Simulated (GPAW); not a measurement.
Runs of GPAW 26.7.0 on C. The cell holds a slab with vacuum, 2 atoms: a = 2.456 Å, b = 2.456 Å, c = 8.524 Å, α = 90.00°, β = 90.00°, γ = 120.00°. 

```tsv
level	exact-exchange share	gap on the mesh (eV)
PBEh(alpha)	0.5	7.49
PBE0	0.25	5.79
PBEh(alpha)	0.1	4.76
PBEh(alpha)	0.35	(b)
PBEh(alpha)	0.2	(a)
```

Alike in all rows: task single point; potentials or basis GPAW PAW data sets (gpaw-data 1.2.1), pw; no spin polarisation; cell as given; k mesh 4 × 4 × 1; cutoff (eV) 600; smearing fermi-dirac 0.05 eV; the mesh is coarse, so values aren't converged.

Task: Estimate the missing entries.

Result: (a) 5.44; (b) 6.47.

Caveats: all runs use coarse meshes.

A k mesh can miss the band edges.

Runs at the PBE level aren't shown here.

Timing: 5 timed runs behind this (inputs of 2 atoms) needed 15 to 19 s of wall time each (median 16 s), on 4 MPI ranks of Arm Neoverse V2. The hosts were shared with other jobs, which can slow a run.
